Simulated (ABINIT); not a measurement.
Crystal: Mn3Si.

```
Mn Si
1.0
     0.00000    2.86100    2.86100
     2.86100    0.00000    2.86100
     2.86100    2.86100    0.00000
Mn Si
3 1
Direct
  0.75000 0.75000 0.75000
  0.25000 0.25000 0.25000
  0.50000 0.50000 0.50000
  0.00000 0.00000 0.00000
```

Base run:

* Program: ABINIT 10.8.3 (patched build)
* Functional: PBEsol
* Potentials or basis: JTH PAW PBE v2.0
* Cutoff: 707 eV
* k mesh: 6 × 6 × 6
* Occupations: fermi-dirac, width 0.05 eV
* Spin: collinear spin, ferromagnetic start
* Starting moments: [4.0, 4.0, 4.0, 0.0] μB

Its results: band gap on the k mesh none (metal or under the smearing width); pressure -15.1 GPa; net moment 1.03 μB per cell; site moments Mn -0.81, +2.55; Si +0.03 μB.

Q: The run is repeated on the same cell with these changes: functional from PBEsol to PBE; k mesh from 6 × 6 × 6 to 3 × 3 × 3. What comes out?

A: Band gap on the k mesh none (metal or under the smearing width); pressure -12.3 GPa; net moment 1.64 μB per cell; site moments Mn -0.28, +2.14; Si +0.02 μB.

Several settings changed at once, so the effect can't be laid on one alone.

Caveats: some runs use coarse meshes; so large a pressure means that the cell lies far from this level's equilibrium, or that cutoff or potentials fall short (some runs); the potentials were made for another functional, which shifts forces and pressure (some runs).

Wall times with 4 atoms in the input: PBE single point, 68 s; PBEsol single point, 12 min. They ran on one thread of Arm Neoverse V1. Launch command: `abinit run.abi > log 2>&1`. This isn't a like-for-like benchmark. The hosts were shared with other jobs.
